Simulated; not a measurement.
# NiGe (Pnma): a series of runs

One crystal, NiGe, is run at these levels: PBEsol; tasks: band structure.

Everything below comes from runs of the program. Logs are shortened: lines on timing, memory, paths and dates and some standing lists are left out, and cuts for length are marked.

### 1 Starting point

Symmetry: Pnma, No. 62, orthorhombic system. The conventional cell has a = 5.381 Å, b = 3.428 Å, c = 5.811 Å, α = 90.00°, β = 90.00°, γ = 90.00°. Ge (site symmetry m) is surrounded by 6 Ni at 2.33 to 2.49 Å. Around Ni (site symmetry m) lie 6 Ge at 2.33 to 2.49 Å.

### 2 Band structure, PBEsol, collinear spin, ferromagnetic start

Contents of input.yaml:

```yaml
crystal:
  lattice:
    - [5.381, 0.0, 0.0]
    - [0.0, 3.428, 0.0]
    - [0.0, 0.0, 5.811]
  atoms:
    - { symbol: Ge, position: [0.312, 0.75, 0.917] }
    - { symbol: Ge, position: [0.688, 0.25, 0.083] }
    - { symbol: Ge, position: [0.188, 0.25, 0.417] }
    - { symbol: Ge, position: [0.812, 0.75, 0.583] }
    - { symbol: Ni, position: [0.495, 0.75, 0.31], spin: 1.0 }
    - { symbol: Ni, position: [0.505, 0.25, 0.69], spin: 1.0 }
    - { symbol: Ni, position: [0.005, 0.25, 0.81], spin: 1.0 }
    - { symbol: Ni, position: [0.995, 0.75, 0.19], spin: 1.0 }
hamiltonian:
  xc: pbesol
  pseudopotentials: { kind: paw }
magnetization:
  spin_polarized: true
kpoints:
  mp_grid: { grid: [5, 8, 5] }
  band_path:
    path:
      - [[0.0, 0.0, 0.0], [0.0, -0.5, 0.0], [-0.5, -0.5, 0.0], [-0.5, 0.0, 0.0], [0.0, 0.0, 0.0], [0.0, 0.0, -0.5], [0.0, -0.5, -0.5], [-0.5, -0.5, -0.5], [-0.5, 0.0, -0.5], [0.0, 0.0, -0.5]]
      - [[-0.5, 0.0, 0.0], [-0.5, 0.0, -0.5]]
      - [[0.0, -0.5, -0.5], [0.0, -0.5, 0.0]]
      - [[-0.5, -0.5, 0.0], [-0.5, -0.5, -0.5]]
    npoints: 10
scf:
  occupations: { method: fermi_dirac, width: 0.05 }
  n_extra_bands: 20
output:
  forces: true
  stress: true
  eigenvalues: true
  fatbands: true
  write_density: true
  write_potential: true
  elf: true
  volumetric_format: npy
```

Potentials or basis: built-in PAW.

Launch:

```bash
> dft run input.yaml --threads 4 --pin off --max-ram 11264MiB --backend cpu --events-out ev --progress --plain --runs-dir out
```

The program printed:

```text
Warning: RAYON_NUM_THREADS=4 ignored (pool sized by the plan → 4); use --threads N
scf.n_extra_bands = 20 over 64 filled bands (N_el = 128.0): the run solves 84 bands
Engine: dft, aarch64-unknown-linux-gnu
Pseudopotentials: kind: paw
Pseudopotential: Ge, paw, valence charge 14, recommended cutoff 420 eV (normal), Ge.paw
Pseudopotential: Ni, paw, valence charge 18, recommended cutoff 420 eV (normal), Ni.paw
Functional definition: PBEsol
  exchange = pbesol_x
  correlation = pbesol_c
Crystal: 8 atoms, lattice volume = 107.190 Å³
Basis set: ecut = 420 eV, 2113 PW (Γ), exchange–correlation on 72×48×80 points (8 copies of the dense FFT grid, shifted against one another)
Bands: 84, of which v1, the nominal top of the filled ones, is band 64 counted from 1 (63 counted from 0)
Symmetry: 8 space group operations
Space group: Pnma (ITA 62), of the structure as read, at distance tolerance 4.8e-5 Å
Magnetic group: BNS 62.441 (UNI 539), of the structure as read, at distance tolerance 4.8e-5 Å
k-points: 45 of 200
Non-local potential: Ge, projectors of the file, l = 0: 2, l = 1: 2, l = 2: 3, l = 3: 1
Non-local potential: Ni, projectors of the file, l = 0: 3, l = 1: 2, l = 2: 3, l = 3: 1
PAW form: soft (Blöchl's): semilocal exchange-correlation on the pseudo side does not see the compensation charge
PAW frozen core: Ge, regenerated for the run's functional, and the local potential with it (the file was generated under x = pbe(κ = 0.804, μ = 0.2195149727645171), c = pbe(β = 0.06672455060314922))
PAW frozen core: Ni, regenerated for the run's functional, and the local potential with it (the file was generated under x = pbe(κ = 0.804, μ = 0.2195149727645171), c = pbe(β = 0.06672455060314922))
PAW one-centre angular grid: Ge, 590 points (default); XC on 64 Gauss nodes
PAW one-centre angular grid: Ni, 590 points (default); XC on 64 Gauss nodes
Initial density: superposition of atomic densities (chi_scale 0.1, normalization cell)
Starting moments: Σ|m| = 4 μB on 4 of 8 sites
Initial wavefunctions: pseudopotential atomic-orbital guess
Functional: x = pbesol(κ = 0.804, μ = 0.12345679012345678), c = pbesol(β = 0.046)
iter 1 solved again at ethr=1.28e-3 eV; its pass at ethr=3.10e-3 eV (dr2=1.64e0 eV) is discarded
SCF iter   1: F=—  HF=-40231.484806 eV  |F-HF|=—  |Δ(HF+E_count)|=         —  Δρ=9.79e-2 (↑9.79e-2 ↓6.60e-2)  dr2=1.65e0  dr2_m=6.16e0  M=0.344 μB ∫|m|=0.575 μB  β_m=0.30  ethr=1.28e-3  ⟨swp⟩=1.9  Hψ=34047  notcnv=0
Mixer restart at iter 1: flushing history
preconditioner: auto → Kerker (q_TF=auto, 2.810 Å⁻¹)  [metal: Δε(μ)=0.015 eV  Ē_g=18.287 eV  σ=0.050 eV  W_gap=0.08  n_scr=38 (ndim 8)  ℏωp=35.1 eV  f_vac=0.000  D(μ)=3.35/eV (n_scr^D=22)]
spin=Collinear: Kerker preconditioning applied to the charge; magnetization (m = ρ↑ − ρ↓) channel mixes plain (no charge-response kernel on spin).
SCF iter   2: F=—  HF=-40231.865069 eV  |F-HF|=—  |Δ(HF+E_count)|=   3.80e-1  Δρ=7.72e-2 (↑4.60e-2 ↓7.72e-2)  dr2=1.98e0  dr2_m=3.50e0  M=0.220 μB ∫|m|=0.388 μB  β_m=0.59  ethr=1.28e-3  ⟨swp⟩=2.4  Hψ=11236  notcnv=0
SCF iter   3: F=—  HF=-40235.626225 eV  |F-HF|=—  |Δ(HF+E_count)|=    3.76e0  Δρ=4.00e-2 (↑2.20e-2 ↓4.00e-2)  dr2=1.20e0  dr2_m=8.47e-1  M=0.091 μB ∫|m|=0.198 μB  β_m=0.80  ethr=1.28e-3  ⟨swp⟩=2.3  Hψ=11731  notcnv=0  defer=907
SCF iter   4: F=—  HF=-40237.152869 eV  |F-HF|=—  |Δ(HF+E_count)|=    1.53e0  Δρ=2.27e-2 (↑2.17e-2 ↓2.27e-2)  dr2=1.93e0  dr2_m=3.47e-4  M=-0.001 μB ∫|m|=0.018 μB  β_m=0.75  ethr=9.37e-4  ⟨swp⟩=2.4  Hψ=10390  notcnv=0  defer=1000
SCF iter   5: F=—  HF=-40236.794225 eV  |F-HF|=—  |Δ(HF+E_count)|=   3.59e-1  Δρ=5.54e-3 (↑5.54e-3 ↓4.31e-3)  dr2=4.90e-2  dr2_m=5.09e-4  M=0.001 μB ∫|m|=0.008 μB  β_m=0.83  ethr=9.37e-4  ⟨swp⟩=2.1  Hψ=10570  notcnv=0  defer=1001
[... 11 lines left out ...]
NSCF: frozen V_eff on 124 k-points
SCF converged after 13 iterations
Magnetization: 0.0000 μB (64.0000 up, 64.0000 down)
Absolute magnetization: 0.0000 μB (∫|ρ↑−ρ↓|, with the PAW one-centre terms)
Spin contamination: 0.0000 ħ² per cell (⟨S²⟩ above its minimum at these occupations)
Per-site moments (μB) at R_I (Å): [(1.2421519833682673e-8, 0.9608992184389613), (1.242151966673916e-8, 0.9608992184389614), (1.2421519728603144e-8, 0.9608992184389611), (1.2421519788950162e-8, 0.9608992184389613), (-3.559255318431214e-8, 0.9608992184389613), (-3.559255322821989e-8, 0.9608992184389611), (-3.559255330260044e-8, 0.9608992184389614), (-3.559255325717737e-8, 0.9608992184389613)]
Free energy (F): -40236.812328 eV
Harris-Foulkes:  -40236.812328 eV  (|F-HF|=8.21e-9)
Internal energy: -40236.789778 eV  (E = F + TS)
E sigma→0 (E₀):  -40236.801053 eV
Entropy (-TS):   -0.022550 eV (-2.819 meV/atom)
Fermi energy:    15.397157 eV
--- Per-component energies (eV) ---
  E_band       = -1582.462469
  E_kinetic    = 1590.678458
  E_local      = -23418.481341  (includes V_loc(G=0)·N_el)
  E_nonlocal   = 4235.906658
  E_hartree    = 10039.464056
  E_xc         = -642.517934
  E_vxc        = -702.615547  (∫ρ·V_xc dr)
  E_paw        = -14307.143849  (= ΣΔE_a)
  E_vpaw       = -3366.896054  (= ΣTr[D̂ρ^β])
  E_aug_tail   = 0.003357  (compensation charges beyond the density's cutoff)
  E_ewald      = -17739.160084
  E_core_change = 4.460900  (= ΣΔE_core)
  E_smearing   = -0.022550  (= −TS)
  E_closure    = -0.000000  (closes the sum)
  Σ components = -40236.812328   (vs F -40236.812328, Δ=0.00e0)
--- Forces (eV/Å), atoms counted from 1 ---
  atom   1  Ge    -0.11175621     0.00000000    -0.14095600
  atom   2  Ge     0.11175621     0.00000000     0.14095600
  atom   3  Ge     0.11175621     0.00000000    -0.14095600
  atom   4  Ge    -0.11175621    -0.00000000     0.14095600
  atom   5  Ni    -0.05124282     0.00000000     0.00271624
  atom   6  Ni     0.05124282     0.00000000    -0.00271624
  atom   7  Ni     0.05124282     0.00000000     0.00271624
  atom   8  Ni    -0.05124282     0.00000000    -0.00271624
  max |Σ_I F_I| component: 5.46e-17 eV/Å
--- Stress (GPa, compression-positive) ---
       -4.229314       0.000000       0.000000
        0.000000      -2.642429       0.000000
        0.000000       0.000000      -2.859647
  P = ⅓ Tr σ = -3.2438 GPa (-32.438 kbar)
--- Band table (eV; the first three rows and the last of 90) ---
  k-point 0 ↑: bands = ["-87.8761", "-87.8739", "-87.8736", "-87.8714", "-48.4734", "-48.4675", "-48.4665", "-48.4506", "-48.4501", "-48.4408", "-48.4232", "-48.4225", "-48.4024", "-48.3993", "-48.3921", "-48.3890", "-9.3029", "-9.2917", "-9.2796", "-9.2787", "-9.2562", "-9.2411", "-9.2393", "-9.2343", "-9.2250", "-9.2232", "-9.2224", "-9.2115", "-9.2077", "-9.2073", "-9.2016", "-9.1958", "-9.1935", "-9.1884", "-9.1869", "-9.1865", "2.3412", "5.4447", "6.7223", "6.8418", "9.0366", "9.5053", "11.4826", "11.6938", "11.8715", "11.9195", "11.9661", "12.2067", "12.2067", "12.6639", "12.6843", "12.9062", "12.9889", "13.2191", "13.3912", "13.4305", "13.5002", "13.5603", "13.6287", "13.6346", "13.6635", "14.2667", "14.4720", "14.6149", "15.9770", "16.0943", "19.3833", "19.5296", "19.7928", "20.0621", "20.1681", "21.2028", "22.0367", "22.1145", "22.3946", "22.8984", "24.5423", "24.7202", "24.7616", "25.4272", "25.7611", "27.1867", "27.4741", "27.5179"]
  k-point 1 ↑: bands = ["-87.8760", "-87.8745", "-87.8730", "-87.8715", "-48.4731", "-48.4692", "-48.4642", "-48.4539", "-48.4472", "-48.4412", "-48.4232", "-48.4226", "-48.4022", "-48.3997", "-48.3917", "-48.3892", "-9.3018", "-9.2927", "-9.2789", "-9.2784", "-9.2556", "-9.2441", "-9.2374", "-9.2316", "-9.2265", "-9.2225", "-9.2219", "-9.2101", "-9.2097", "-9.2070", "-9.1998", "-9.1979", "-9.1959", "-9.1877", "-9.1873", "-9.1865", "2.5105", "4.7809", "6.9235", "7.1157", "8.8694", "10.1497", "10.8718", "11.7052", "11.7949", "11.9238", "12.0041", "12.2412", "12.3268", "12.7022", "12.7208", "12.8371", "12.9791", "13.2913", "13.3124", "13.3490", "13.3983", "13.5048", "13.5682", "13.6503", "13.9257", "14.0815", "14.5102", "15.1166", "16.3372", "16.4088", "18.3574", "19.0101", "19.6327", "19.8966", "20.3186", "21.2078", "22.0570", "22.3654", "22.7165", "23.0080", "24.3688", "24.6912", "25.2319", "25.4563", "25.6032", "25.6191", "26.2182", "27.0563"]
  k-point 2 ↑: bands = ["-87.8757", "-87.8751", "-87.8724", "-87.8719", "-48.4723", "-48.4709", "-48.4610", "-48.4575", "-48.4445", "-48.4425", "-48.4230", "-48.4228", "-48.4015", "-48.4006", "-48.3908", "-48.3899", "-9.2989", "-9.2954", "-9.2779", "-9.2779", "-9.2534", "-9.2491", "-9.2339", "-9.2299", "-9.2247", "-9.2213", "-9.2212", "-9.2163", "-9.2062", "-9.2055", "-9.2022", "-9.2009", "-9.1949", "-9.1900", "-9.1869", "-9.1866", "3.0095", "3.8024", "7.1343", "7.3173", "9.0628", "9.8336", "11.1625", "11.6123", "11.9370", "12.0402", "12.0737", "12.2562", "12.4786", "12.6942", "12.7354", "12.7821", "12.9251", "13.0479", "13.1532", "13.2231", "13.4405", "13.5418", "13.6065", "13.6800", "13.8871", "14.0961", "14.7574", "15.6852", "16.0587", "17.1732", "17.4122", "18.5490", "19.1765", "20.0021", "20.9164", "21.1716", "21.7749", "21.9293", "23.0784", "23.3406", "23.9704", "23.9938", "24.2089", "24.3078", "25.6213", "26.6083", "26.7037", "27.1482"]
  k-point 44 ↓: bands = ["-87.8741", "-87.8741", "-87.8733", "-87.8733", "-48.4647", "-48.4647", "-48.4620", "-48.4620", "-48.4400", "-48.4400", "-48.4324", "-48.4324", "-48.3973", "-48.3973", "-48.3963", "-48.3963", "-9.2841", "-9.2841", "-9.2836", "-9.2836", "-9.2484", "-9.2484", "-9.2400", "-9.2400", "-9.2141", "-9.2141", "-9.2127", "-9.2127", "-9.2031", "-9.2031", "-9.1994", "-9.1994", "-9.1878", "-9.1878", "-9.1863", "-9.1863", "6.2095", "6.2095", "6.4690", "6.4690", "9.1647", "9.1647", "9.6656", "9.6656", "12.1178", "12.1178", "12.1848", "12.1848", "12.3180", "12.3180", "12.5117", "12.5117", "13.0262", "13.0262", "13.1582", "13.1582", "13.5604", "13.5604", "13.6173", "13.6173", "13.8009", "13.8009", "13.8225", "13.8225", "16.8943", "16.8943", "17.7292", "17.7292", "18.3881", "18.3881", "19.2926", "19.2926", "20.8097", "20.8097", "21.7172", "21.7172", "22.8247", "22.8247", "23.5831", "23.5831", "26.4478", "26.4478", "28.5552", "28.5552"]
```

It took 62 s on 4 threads of Arm Neoverse V2, shared host; peak memory 1.2 GiB.

Results:

```
Free energy            : -40236.8123 eV
Pressure               : -3.2 GPa
Largest force          : 0.180 eV/Å
Band gap on the k mesh : none (metal or under the smearing width)
Net moment             : 0.00 μB per cell
Absolute moment        : 0.00 μB per cell
```

Forces on the atoms (eV/Å):
```
Ge  -0.112  0.000 -0.141
Ge   0.112  0.000  0.141
Ge   0.112  0.000 -0.141
Ge  -0.112  0.000  0.141
Ni  -0.051  0.000  0.003
Ni   0.051  0.000 -0.003
Ni   0.051  0.000  0.003
Ni  -0.051  0.000 -0.003
```

Levels at the corners of the path, in eV from the Fermi level:
Spin up:
| point | band 60 | band 61 | band 62 | band 63 | band 64 | band 65 | band 66 | band 67 | band 68 | band 69 |
| --- | --- | --- | --- | --- | --- | --- | --- | --- | --- | --- |
| Γ | -1.76 | -1.73 | -1.13 | -0.93 | -0.78 | 0.58 | 0.70 | 3.99 | 4.13 | 4.40 |
| X | -1.76 | -1.59 | -1.59 | -1.28 | -1.28 | -0.57 | -0.57 | 1.92 | 1.92 | 2.15 |
| S | -1.73 | -1.43 | -1.43 | -1.43 | -1.43 | 0.27 | 0.27 | 0.27 | 0.27 | 4.08 |
| Y | -1.70 | -1.64 | -1.64 | 0.63 | 0.63 | 1.54 | 1.54 | 3.07 | 3.07 | 4.40 |
| Γ | -1.76 | -1.73 | -1.13 | -0.93 | -0.78 | 0.58 | 0.70 | 3.99 | 4.13 | 4.40 |
| Z | -1.82 | -1.37 | -1.37 | -0.29 | -0.29 | 1.20 | 1.20 | 2.60 | 2.60 | 4.31 |
| U | -1.68 | -1.66 | -1.66 | -1.55 | -1.55 | 0.30 | 0.30 | 0.66 | 0.66 | 2.12 |
| R | -1.83 | -1.59 | -1.59 | -1.59 | -1.59 | 2.39 | 2.39 | 2.39 | 2.39 | 3.24 |
| T | -1.84 | -1.05 | -1.05 | 0.58 | 0.58 | 2.44 | 2.44 | 2.47 | 2.47 | 2.61 |
| Z | -1.82 | -1.37 | -1.37 | -0.29 | -0.29 | 1.20 | 1.20 | 2.60 | 2.60 | 4.31 |
| Y | -1.70 | -1.64 | -1.64 | 0.63 | 0.63 | 1.54 | 1.54 | 3.07 | 3.07 | 4.40 |
| T | -1.84 | -1.05 | -1.05 | 0.58 | 0.58 | 2.44 | 2.44 | 2.47 | 2.47 | 2.61 |
| U | -1.68 | -1.66 | -1.66 | -1.55 | -1.55 | 0.30 | 0.30 | 0.66 | 0.66 | 2.12 |
| X | -1.76 | -1.59 | -1.59 | -1.28 | -1.28 | -0.57 | -0.57 | 1.92 | 1.92 | 2.15 |
| S | -1.73 | -1.43 | -1.43 | -1.43 | -1.43 | 0.27 | 0.27 | 0.27 | 0.27 | 4.08 |
| R | -1.83 | -1.59 | -1.59 | -1.59 | -1.59 | 2.39 | 2.39 | 2.39 | 2.39 | 3.24 |
Spin down:
```tsv
point	band 62	band 63	band 64	band 65	band 66	band 67
Γ	-1.13	-0.93	-0.78	0.58	0.70	3.99
X	-1.59	-1.28	-1.28	-0.57	-0.57	1.92
S	-1.43	-1.43	-1.43	0.27	0.27	0.27
Y	-1.64	0.63	0.63	1.54	1.54	3.07
Γ	-1.13	-0.93	-0.78	0.58	0.70	3.99
Z	-1.37	-0.29	-0.29	1.20	1.20	2.60
U	-1.66	-1.55	-1.55	0.30	0.30	0.66
R	-1.59	-1.59	-1.59	2.39	2.39	2.39
T	-1.05	0.58	0.58	2.44	2.44	2.47
Z	-1.37	-0.29	-0.29	1.20	1.20	2.60
Y	-1.64	0.63	0.63	1.54	1.54	3.07
T	-1.05	0.58	0.58	2.44	2.44	2.47
U	-1.66	-1.55	-1.55	0.30	0.30	0.66
X	-1.59	-1.28	-1.28	-0.57	-0.57	1.92
S	-1.43	-1.43	-1.43	0.27	0.27	0.27
R	-1.59	-1.59	-1.59	2.39	2.39	2.39
```

Caveat: the PAW data sets come from PBE, with cores solved anew for the run's functional, which leaves a small shift of forces and pressure; the starting moments weren't kept.

(Part 1 of 2 ends here.)
